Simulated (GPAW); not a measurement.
**LuHg in GPAW: convergence with plane-wave cutoff (eV)**

Crystal: LuHg.

```xyz
2
Lattice="3.6070 0.0000 0.0000 0.0000 3.6070 0.0000 0.0000 0.0000 3.6070" Properties=species:S:1:pos:R:3 pbc="T T T"
Hg    0.0000    0.0000    0.0000
Lu    1.8035    1.8035    1.8035
```

| Item | Value |
| --- | --- |
| Program | GPAW 26.7.0 |
| Task | convergence study |
| Functional | PBE |
| Potentials or basis | GPAW PAW data sets (gpaw-data 1.2.1) |
| Cutoff | 300 eV |
| Basis | pw |
| k mesh | 6 × 6 × 6 |
| Occupations | fermi-dirac, width 0.05 eV |
| Spin | no spin polarisation |

These are the settings of the first run; the series varies plane-wave cutoff (eV), with any setting tied to it.

Hardware: 1 thread of Arm Neoverse V2 (shared host).

| plane-wave cutoff (eV) | energy less the tightest run, at zero smearing (meV/atom) | pressure (GPa) | SCF cycles | CPU time (s) | peak memory (GiB) |
| --- | --- | --- | --- | --- | --- |
| 300 | 505.90 | -5.82 | 10 | 9.8 | 0.15 |
| 350 | 260.99 | -2.60 | 10 | 10 | 0.15 |
| 400 | 122.61 | -0.27 | 10 | 15 | 0.16 |
| 500 | 26.97 | 2.78 | 10 | 15 | 0.17 |
| 600 | 19.28 | 3.17 | 10 | 22 | 0.18 |
| 700 | 9.63 | 3.01 | 10 | 27 | 0.2 |
| 800 | 3.67 | 3.26 | 10 | 29 | 0.21 |
| 1000 | 1.73 | 3.24 | 10 | 39 | 0.24 |
| 1200 | 0.00 | 3.32 | 10 | 52 | 0.28 |

Against the tightest run, the pressure stays within 0.1 GPa from 800 on. Not settled before the last step: the energy (to 1 meV/atom). The tightest run that finished is the yardstick and may itself not be fully converged.

Caveat, for the tightest run too: one-centre terms of the f shell are cut off. The run has no spin-orbit coupling, so splittings on Hg, Lu are missing.
